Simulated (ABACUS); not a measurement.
**ThS under changes of volume**

One of the cells (23.389 Å³/atom); the others are scaled copies at fixed shape and fractional positions:

```xyz
2
Lattice="0.0000 2.8598 2.8598 2.8598 0.0000 2.8598 2.8598 2.8598 0.0000" Properties=species:S:1:pos:R:3 pbc="T T T"
Th    0.0000    0.0000    0.0000
S     2.8598    2.8598    2.8598
```

- Program: ABACUS 3.10.1
- Functional: PBE
- Potentials or basis: PseudoDojo NC SR 0.4.1 PBE standard, unnamed-code NC actinides
- Cutoff: 952 eV
- Density cutoff: 3810 eV
- Basis: plane waves
- k mesh: 8 × 8 × 8
- Occupations: fermi-dirac, width 0.05 eV
- Spin: no spin polarisation

```csv
volume (Å³/atom),energy over the lowest point (meV/atom),pressure (GPa)
22.013,33.25,8.2
22.472,?,?
22.931,3.39,2.4
23.389,0.00,0.0
23.848,3.26,-2.2
24.306,12.48,-4.2
```

Question: What does the run at 22.472 Å³/atom give?

Answer: Energy over the lowest point 14.19 meV/atom; pressure 5.2 GPa.

Worked out: A Birch-Murnaghan fit of order 3 (a polynomial in V^(-2/3)) to the other rows has its minimum at 23.39 Å³/atom with B0 = V·E''(V) = 118 GPa and B' = 4.4. It gives 14.19 meV/atom at 22.472 Å³/atom, against the run's 14.19, and -dE/dV = 5.2 GPa, against 5.2.

Energies are extrapolated to zero smearing.

Caveats: there are fewer bands than atomic start orbitals, so a level may be missed at k points of high symmetry.

Cost: 6 timed runs behind this (PBE equation of state; inputs of 2 atoms) took 9.6 to 15 s of wall time each (median 14 s), on 4 MPI ranks of Intel Xeon Platinum 8375C (Ice Lake). Launch command: `OMP_NUM_THREADS=1 mpirun -np 4 abacus > log`. The hosts were shared with other jobs.
